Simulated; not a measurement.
Crystal: CuSiO3.

```
CELL_PARAMETERS angstrom
8.95814 0.00000 0.00000
0.00000 2.86025 0.00000
0.00000 0.00000 4.91824
ATOMIC_POSITIONS crystal
Cu 0.00000 0.00000 0.50000
Cu 0.50000 0.00000 0.50000
Si 0.25000 0.50000 0.12214
Si 0.75000 0.50000 0.87786
O 0.75000 0.00000 0.05477
O 0.25000 0.00000 0.94523
O 0.09725 0.50000 0.30434
O 0.90275 0.50000 0.69566
O 0.40275 0.50000 0.30434
O 0.59725 0.50000 0.69566
```

The cell is a database's computed one.

```yaml
Program: an electronic-structure code
Task: relaxation of cell and atoms
Functional: LDA
Potentials_or_basis: built-in PAW
Cutoff: "420 eV (not typed: the program's choice for these potentials)"
k_mesh: 3 × 9 × 6
Occupations: fermi-dirac, width 0.05 eV
Spin: no spin polarisation
Hubbard_terms: Cu d U = 2 eV
```

At the start: volume 12.60 Å³/atom.

**Question.** How do energy, volume and symmetry change on relaxing?

**Answer.** It ends after 14 steps and the volume is 11.05 Å³/atom (-12.3 %); space group Pmma (No. 51, to 0.05 Å).

The path:
```csv
step,energy change (eV),largest force (eV/Å),volume (Å³)
1,0.0000,0.6028,126.02
2,-0.2333,0.3093,117.28
3,-0.3065,0.0663,109.32
4,-0.2968,0.1546,113.72
5,-0.3012,0.0698,113.14
6,-0.3034,0.0093,112.82
7,-0.3039,0.0138,112.77
8,-0.3042,0.0073,112.74
9,-0.2647,0.0081,112.74
10,-0.2784,0.0079,110.98
11,-0.2792,0.0052,110.84
12,-0.2692,0.0055,110.84
13,-0.2710,0.0014,110.54
14,-0.2694,0.0013,110.54
```

Final structure:
```xyz
10
Lattice="8.4976 0.0000 0.0000 0.0000 2.8389 0.0000 0.0000 0.0000 4.5824" Properties=species:S:1:pos:R:3 pbc="T T T"
Cu    0.0000    0.0000    2.2912
Cu    4.2488    0.0000    2.2912
Si    2.1244    1.4194    0.4113
Si    6.3732    1.4194    4.1711
O     6.3732    0.0000    0.4408
O     2.1244    0.0000    4.1417
O     0.7801    1.4194    1.3227
O     7.7175    1.4194    3.2598
O     3.4687    1.4194    1.3227
O     5.0289    1.4194    3.2598
```

Caveat: the plane-wave basis is chosen anew once the cell has moved, so the energies of steps on either side of that aren't comparable; the pressure holds a Pulay correction of +0.9 GPa for the finite cutoff; the run has no spin polarisation; U without spin polarisation on a metal has little footing; the PAW data sets come from PBE, with cores solved anew for the run's functional, which leaves a small shift of forces and pressure.

The LDA+U cell relaxation behind this (10 atoms in its input) took 88 s (wall time) on 4 threads of Arm Neoverse V1, with a peak memory of 0.66 GiB. Launch command: `dft run input.yaml --threads 4 --pin off --max-ram 11264MiB --backend cpu --events-out ev --progress --plain --runs-dir out`. The host was shared, and the program was a development build.
